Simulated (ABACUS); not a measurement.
# BAs (F-43m) in ABACUS: notebook

Runs on BAs. Level: PBE. Tasks: equation of state.

Program: ABACUS 3.10.1. These are calculated values, not measurements. Logs are shortened: lines on timing, memory, paths and dates and some standing lists are left out, and cuts for length are marked.

## 1. The crystal as given

The structure is cubic, space group F-43m (No. 216). The conventional cell has a = 4.777 Å, b = 4.777 Å, c = 4.777 Å, α = 90.00°, β = 90.00°, γ = 90.00°. As (site symmetry -43m) is surrounded by 4 B at 2.07 Å. B (site symmetry -43m) is surrounded by 4 As at 2.07 Å.

## 2. Equation of state, PBE, 12.81 Å³/atom (volume scaled by 0.94)

Input file run_abacus.py:

```python
"""ABACUS run from a structure file: ASE reads it, the script writes STRU, KPT and INPUT."""
import re
import subprocess
from ase.io import read
from ase.units import Bohr

atoms = read("BAs.xyz")
atoms = atoms[(-atoms.numbers).argsort(kind="stable")]  # ABACUS lists atoms element by element
pseudo = {'As': 'As.upf', 'B': 'B.upf'}
orbital = {'As': 'As_confined-atom_7au_1s1p1d.orb', 'B': 'B_confined-atom_7au_1s1p.orb'}
magmoms = None
kmesh = [7, 7, 7]
params = {
    'suffix': 'BAs',
    'calculation': 'scf',
    'basis_type': 'lcao',
    'pseudo_dir': './',
    'orbital_dir': './',
    'symmetry': 1,
    'dft_functional': 'pbe',
    'ecutwfc': 100,
    'pseudo_rcut': 7,
    'nspin': 1,
    'nbands': 13,
    'ks_solver': 'genelpa',
    'smearing_method': 'fd',
    'smearing_sigma': 0.00367493,
    'scf_thr': 1e-07,
    'scf_nmax': 100,
    'mixing_type': 'broyden',
    'mixing_beta': 0.7,
    'cal_force': 1,
    'cal_stress': 1,
    'out_mul': 1,
}

symbols = atoms.get_chemical_symbols()
elements = list(dict.fromkeys(symbols))
lines = ["ATOMIC_SPECIES"] + [f"{e} {atoms.get_masses()[symbols.index(e)]:.4f} {pseudo[e]}" for e in elements]
if orbital:
    lines += ["", "NUMERICAL_ORBITAL"] + [orbital[e] for e in elements]
lines += ["", "LATTICE_CONSTANT", f"{1 / Bohr:.10f}", "", "LATTICE_VECTORS"]
lines += [" ".join(f"{x:.10f}" for x in v) for v in atoms.cell]
lines += ["", "ATOMIC_POSITIONS", "Direct"]
for e in elements:
    lines += ["", e, "0.0", str(symbols.count(e))]
    for i, p in enumerate(atoms.get_scaled_positions(wrap=False)):
        if symbols[i] == e:
            mag = "" if magmoms is None else " mag " + " ".join(str(x) for x in (magmoms[i] if isinstance(magmoms[i], list) else [magmoms[i]]))
            lines.append(" ".join(f"{x:.10f}" for x in p) + " 1 1 1" + mag)
open("STRU", "w").write("\n".join(lines) + "\n")
open("KPT", "w").write("K_POINTS\n0\nGamma\n%d %d %d 0 0 0\n" % tuple(kmesh))
open("INPUT", "w").write("INPUT_PARAMETERS\n" + "".join(f"{k:<20s}{v}\n" for k, v in params.items()))

done = subprocess.run(['mpirun', '-np', '4', 'abacus'])
if done.returncode:
    raise SystemExit(done.returncode)
log = open("OUT.BAs/running_scf.log").read()
print("final energy (eV):", re.findall(r"FINAL_ETOT_IS (\S+)", log))
```

Input file BAs.xyz:

```xyz
2
Lattice="0.0000000000 2.3397414207 2.3397414207 2.3397414207 0.0000000000 2.3397414207 2.3397414207 2.3397414207 0.0000000000" Properties=species:S:1:pos:R:3 pbc="T T T"
As     3.5096121310      3.5096121310      3.5096121310
B      0.0000000000      0.0000000000      0.0000000000
```

Potentials or basis: PseudoDojo NC SR 0.4.1 PBE standard, SZ LCAO (the cutoffs set its grid).

The run is started by

```console
$ OMP_NUM_THREADS=1 python run_abacus.py > log
```

running log:

```text
ABACUS v3.10.1

               Atomic-orbital Based Ab-initio Computation at UStc

 ------------------------------------------------------------------------------------

 READING GENERAL INFORMATION
                           global_out_dir = OUT.BAs/
                           global_in_card = INPUT
                               pseudo_dir = ./
                              orbital_dir = ./
                                    DSIZE = 4
                                    GSIZE = 1

 READING UNITCELL INFORMATION
                                    ntype = 2
                  lattice constant (Bohr) = 1.88973
              lattice constant (Angstrom) = 1

 READING ATOM TYPE 1
                               atom label = As
                      L=0, number of zeta = 1
                      L=1, number of zeta = 1
                      L=2, number of zeta = 1
             number of atom for this type = 1

 READING ATOM TYPE 2
                               atom label = B
                      L=0, number of zeta = 1
                      L=1, number of zeta = 1
             number of atom for this type = 1

                        TOTAL ATOM NUMBER = 2
DIRECT COORDINATES
    atom                   x                   y                   z     mag                  vx                  vy                  vz
taud_As1            0.7500000000        0.7500000000        0.7500000000  0.0000        0.0000000000        0.0000000000        0.0000000000
taud_B1            0.0000000000        0.0000000000        0.0000000000  0.0000        0.0000000000        0.0000000000        0.0000000000

                          Volume (Bohr^3) = 172.874
                             Volume (A^3) = 25.6173

 Lattice vectors: (Cartesian coordinate: in unit of a_0)
                   +0            +2.33974            +2.33974
             +2.33974                  +0            +2.33974
             +2.33974            +2.33974                  +0
 Reciprocal vectors: (Cartesian coordinate: in unit of 2 pi/a_0)
            -0.213699           +0.213699           +0.213699
            +0.213699           -0.213699           +0.213699
            +0.213699           +0.213699           -0.213699
 The esolver type has been set to : ksdft_lcao

                PAO radial cut off (Bohr) = 7

 Read in pseudopotential file is As.upf
                     pseudopotential type = NC
          exchange-correlation functional = PBE
                 nonlocal core correction = 1
                        valence electrons = 15
                                     lmax = 2
                           number of zeta = 3
                     number of projectors = 6
                           L of projector = 0
[... 5 lines left out ...]
                PAO radial cut off (Bohr) = 7

 Read in pseudopotential file is B.upf
                     pseudopotential type = NC
          exchange-correlation functional = PBE
                 nonlocal core correction = 1
                        valence electrons = 3
                                     lmax = 1
                           number of zeta = 2
                     number of projectors = 4
                           L of projector = 0
                           L of projector = 0
                           L of projector = 1
                           L of projector = 1
     initial pseudo atomic orbital number = 13

 SETUP THE ELECTRONS NUMBER
            electron number of element As = 15
      total electron number of element As = 15
             electron number of element B = 3
       total electron number of element B = 3
            AUTOSET number of electrons:  = 18
                           occupied bands = 9
                                   NLOCAL = 13
                                   NBANDS = 13
                                   NBANDS = 13
                                   NLOCAL = 13

%%%%%%%%%%%%%%%%%%%%%%%%%%%%%%%%%%%%%%%%%%%%%%%%%%%%%%%%%%%%%%%%%%%%%%%%%%%%%%%%%%%%%%%%%%%%%%%%%%%%%%%%%%
 Warning: the number of valence electrons in pseudopotential > 5 for As: [Ar] 3d10 4s2 4p3
 Pseudopotentials with additional electrons can yield (more) accurate outcomes, but may be less efficient.
 If you're confident that your chosen pseudopotential is appropriate, you can safely ignore this warning.
%%%%%%%%%%%%%%%%%%%%%%%%%%%%%%%%%%%%%%%%%%%%%%%%%%%%%%%%%%%%%%%%%%%%%%%%%%%%%%%%%%%%%%%%%%%%%%%%%%%%%%%%%%

 SETUP THE PLANE WAVE BASIS
[... 88 lines left out ...]
                                    ibrav = 2
                       right hand lattice = 1
                        ROTATION MATRICES = 48
                               nkstot_ibz = 20
K-POINTS REDUCTION ACCORDING TO SYMMETRY
     IBZ    DIRECT_X    DIRECT_Y    DIRECT_Z  WEIGHT  ibz2bz
       1  0.00000000  0.00000000  0.00000000  0.0029       0
       2  0.14285714  0.14285714  0.14285714  0.0233       1
       3  0.28571429  0.28571429  0.28571429  0.0233       2
       4  0.42857143  0.42857143  0.42857143  0.0233       3
       5  0.14285714  0.14285714  0.00000000  0.0175       8
       6  0.28571429  0.14285714  0.28571429  0.0700       9
[... 12 lines left out ...]
      19 -0.42857143  0.42857143  0.14285714  0.0700      74
      20 -0.28571429  0.42857143  0.28571429  0.0700      75

                               nkstot now = 20
[... K-POINTS DIRECT COORDINATES: 20 rows ...]

           k-point number in this process = 20
       minimum distributed K point number = 20
[... stars of the k points ...]

[... K-POINTS CARTESIAN COORDINATES: 20 rows ...]

[... K-POINTS DIRECT COORDINATES: 20 rows ...]

 SETUP PLANE WAVES FOR WAVE FUNCTIONS
     energy cutoff for wavefunc (unit:Ry) = 100
              fft grid for wave functions = [ 40, 40, 40 ]
                    number of plane waves = 3839
                         number of sticks = 313

 PARALLEL PW FOR WAVE FUNCTIONS
     PROC   COLUMNS(POT)             PW
        1             78            959
        2             78            959
        3             79            963
        4             78            958
 --------------- sum -------------------
        4            313           3839

 SET NONLOCAL PSEUDOPOTENTIAL PROJECTORS
 SET NONLOCAL PSEUDOPOTENTIAL PROJECTORS
 max number of nonlocal projetors among all species is 6

 -------------------------------------------
 SELF-CONSISTENT
 -------------------------------------------

 SETUP SEARCHING RADIUS FOR PROGRAM TO SEARCH ADJACENT ATOMS
                  longest orb rcut (Bohr) = 7
   longest nonlocal projector rcut (Bohr) = 1.82
                     search radius (Bohr) = 17.6
              searching radius is (Bohr)) = 17.6
         searching radius unit is (Bohr)) = 1.89
                         PeriodicBoundary = 1
                        Radius(unit:lat0) = 9.34
                                   glayer = [ 5, 5, 5 ]
                             glayer_minus = [ 4, 4, 4 ]

Find the coordinate range of the input atom(unit:lat0).
                                  min_tau = [ -18.7, -18.7, -18.7 ]
                                  max_tau = [ 22.2, 22.2, 22.2 ]
                                BoxNumber = [ 9, 9, 9 ]

 SETUP EXTENDED REAL SPACE GRID FOR GRID INTEGRATION
                          real space grid = [ 40, 40, 40 ]
                 big cell numbers in grid = [ 8, 8, 8 ]
             meshcell numbers in big cell = [ 5, 5, 5 ]
                        extended fft grid = [ 11, 11, 11 ]
                dimension of extened grid = [ 31, 31, 31 ]
                            UnitCellTotal = 125
              Atom number in sub-FFT-grid = 2
    Local orbitals number in sub-FFT-grid = 13
                                ParaV.nnr = 3651
                                 init_chg = atomic

 LCAO ALGORITHM --------------- ION=   1  ELEC=   1--------------------------------

 Density error is 0.0633403893758
----------------------------------------------------------
     Energy           Rydberg                 eV
----------------------------------------------------------
 E_KohnSham     -217.8777269743      -2964.3785541383
 E_Harris       -219.5929702379      -2987.7156359794
 E_Fermi        1.0018179365         13.6304322952
----------------------------------------------------------
[... 58 lines left out ...]
 Density error is 7.10817089832e-08
----------------------------------------------------------
     Energy           Rydberg                 eV
----------------------------------------------------------
 E_KohnSham     -217.9050210264      -2964.7499087686
 E_KS(sigma->0) -217.9050210264      -2964.7499087686
 E_Harris       -217.9050205661      -2964.7499025064
 E_band         -14.7005358103       -200.0110506729
 E_one_elec     -97.1545851323       -1321.8559446247
 E_Hartree      58.7552392056        799.4060405490
 E_xc           -50.0202510588       -680.5604297903
 E_Ewald        -129.4854240409      -1761.7395749026
 E_entropy(-TS) -0.0000000000        -0.0000000000
 E_descf        0.0000000000         0.0000000000
 E_exx          0.0000000000         0.0000000000
 E_Fermi        1.0215711863         13.8991890463
----------------------------------------------------------

 charge density convergence is achieved
 final etot is -2964.7499088 eV
 EFERMI = 13.899189046 eV

 STATE ENERGY(eV) AND OCCUPATIONS    NSPIN == 1
 1/20 kpoint (Cartesian) = 0.0000 0.0000 0.0000 (722 pws)
       1       -24.3255     0.00583090
       2       -24.3255     0.00583090
       3       -24.3255     0.00583090
       4       -24.2834     0.00583090
       5       -24.2834     0.00583090
       6       -3.73351     0.00583090
       7        12.2929     0.00583090
       8        12.2929     0.00583090
       9        12.2929     0.00583090
      10        16.2667    1.59287e-23
      11        16.2667    1.59287e-23
      12        16.2667    1.59287e-23
      13        19.3639    1.99469e-50
[... 61 lines left out ...]
 6/20 kpoint (Cartesian) = 0.030528 0.091585 0.030528 (733 pws)
       1       -24.3257       0.139942
       2       -24.3179       0.139942
       3       -24.3176       0.139942
       4       -24.2855       0.139942
       5       -24.2810       0.139942
       6       -2.45201       0.139942
       7        7.40280       0.139942
       8        9.83422       0.139942
       9        10.0576       0.139942
      10        16.5695    8.95400e-25
      11        19.3703    4.21293e-49
      12        20.1691    4.85035e-56
      13        22.9325    4.82609e-80

[... levels at 14 further k points ...]

 correction force for each atom along direction 1 is 0.0351761
 correction force for each atom along direction 2 is 0.0168538
 correction force for each atom along direction 3 is 0.0176615
------------------------------------------------------------------------------------------
 TOTAL-FORCE (eV/Angstrom)
------------------------------------------------------------------------------------------
                       As1         0.0000000000         0.0000000000         0.0000000000
                        B1         0.0000000000         0.0000000000         0.0000000000
------------------------------------------------------------------------------------------

----------------------------------------------------------------
 TOTAL-STRESS (KBAR)
----------------------------------------------------------------
       230.7112463120        -0.0000000000        -0.0000000000
         0.0000000000       230.7112463120         0.0000000000
         0.0000000000        -0.0000000000       230.7112463120
----------------------------------------------------------------
 TOTAL-PRESSURE: 230.711246 KBAR

 --------------------------------------------
 !FINAL_ETOT_IS -2964.7499087686442181 eV
 --------------------------------------------
```

Run time: 1.5 s. Hardware: 4 MPI ranks of AMD EPYC 9R45 (Zen 5), shared host; peak memory 0.36 GiB.

The run converged, but some of its settings lie outside the range that counts as converged, so its numbers aren't taken as properties of the crystal.

What came out:

```
Free energy            : -2964.7499 eV
Pressure               : 23.1 GPa
Band gap on the k mesh : 3.04 eV, indirect (least direct gap 3.97 eV)
Mulliken charges       : As +0.48; B -0.48 e
```

Caveat: the atomic orbitals were generated for these runs and aren't a published set; Mulliken charges move with the basis; an odd mesh through Γ misses points on the zone boundary, where band edges often lie; the basis of atomic orbitals isn't converged, which shifts pressures, moduli and gaps.

## 3. Equation of state, PBE, 13.35 Å³/atom (volume scaled by 0.98)

run_abacus.py is that of step 2.

Input file BAs.xyz:

```xyz
2
Lattice="0.0000000000 2.3724693156 2.3724693156 2.3724693156 0.0000000000 2.3724693156 2.3724693156 2.3724693156 0.0000000000" Properties=species:S:1:pos:R:3 pbc="T T T"
As     3.5587039734      3.5587039734      3.5587039734
B      0.0000000000      0.0000000000      0.0000000000
```

Potentials or basis: PseudoDojo NC SR 0.4.1 PBE standard, SZ LCAO (the cutoffs set its grid).

The run is started by

```console
$ OMP_NUM_THREADS=1 python run_abacus.py > log
```

It took 1.9 s on 4 MPI ranks of AMD EPYC 9R45 (Zen 5), shared host; peak memory 0.36 GiB.

The run converged, but some of its settings lie outside the range that counts as converged, so its numbers aren't taken as properties of the crystal.

Results:

```
Free energy            : -2964.8786 eV
Pressure               : 15.1 GPa
Band gap on the k mesh : 2.99 eV, indirect (least direct gap 3.90 eV)
Mulliken charges       : As +0.46; B -0.46 e
```

Caveat: the atomic orbitals were generated for these runs and aren't a published set; Mulliken charges move with the basis; an odd mesh through Γ misses points on the zone boundary, where band edges often lie; the basis of atomic orbitals isn't converged, which shifts pressures, moduli and gaps.

## 4. Equation of state, PBE, 13.90 Å³/atom (volume scaled by 1.02)

run_abacus.py is that of step 3.

Input file BAs.xyz:

```xyz
2
Lattice="0.0000000000 2.4043183418 2.4043183418 2.4043183418 0.0000000000 2.4043183418 2.4043183418 2.4043183418 0.0000000000" Properties=species:S:1:pos:R:3 pbc="T T T"
As     3.6064775127      3.6064775127      3.6064775127
B      0.0000000000      0.0000000000      0.0000000000
```

The run is started by

```console
$ OMP_NUM_THREADS=1 python run_abacus.py > log
```

It took 1.9 s on 4 MPI ranks of AMD EPYC 9R45 (Zen 5), shared host; peak memory 0.36 GiB.

These settings aren't checked as converged: the numbers below hold their error.

Results:

```yaml
Free_energy: -2964.9582 eV
Pressure: 8.5 GPa
Band_gap_on_the_k_mesh: 2.95 eV, indirect (least direct gap 3.83 eV)
Mulliken_charges: As +0.43; B -0.43 e
```

Caveat: the atomic orbitals were generated for these runs and aren't a published set; Mulliken charges move with the basis; an odd mesh through Γ misses points on the zone boundary, where band edges often lie; the basis of atomic orbitals isn't converged, which shifts pressures, moduli and gaps.

## 5. Equation of state, PBE, 14.44 Å³/atom (volume scaled by 1.06)

run_abacus.py is that of step 4.

Input file BAs.xyz:

```xyz
2
Lattice="0.0000000000 2.4353452264 2.4353452264 2.4353452264 0.0000000000 2.4353452264 2.4353452264 2.4353452264 0.0000000000" Properties=species:S:1:pos:R:3 pbc="T T T"
As     3.6530178396      3.6530178396      3.6530178396
B      0.0000000000      0.0000000000      0.0000000000
```

The run is started by

```console
$ OMP_NUM_THREADS=1 python run_abacus.py > log
```

It took 1.7 s on 4 MPI ranks of AMD EPYC 9R45 (Zen 5), shared host; peak memory 0.36 GiB.

These settings aren't checked as converged: the numbers below hold their error.

Results:

```
Free energy            : -2964.9970 eV
Pressure               : 3.1 GPa
Band gap on the k mesh : 2.90 eV, indirect (least direct gap 3.76 eV)
Mulliken charges       : As +0.41; B -0.41 e
```

Caveat: the atomic orbitals were generated for these runs and aren't a published set; Mulliken charges move with the basis; an odd mesh through Γ misses points on the zone boundary, where band edges often lie; the basis of atomic orbitals isn't converged, which shifts pressures, moduli and gaps.

## 6. Equation of state, PBE

Potentials or basis: PseudoDojo NC SR 0.4.1 PBE standard, SZ LCAO (the cutoffs set its grid).

No new run: the results of the series are fitted here.

The run converged, but some of its settings lie outside the range that counts as converged, so its numbers aren't taken as properties of the crystal.

What came out:

```
Equilibrium volume : 14.80 Å³/atom (rough: see the caveat)
Bulk modulus       : 121 GPa (rough)
```

Caveat: the atomic orbitals were generated for these runs and aren't a published set; the minimum lies near or beyond the end of the volumes run; the basis of atomic orbitals isn't converged, which shifts pressures, moduli and gaps.
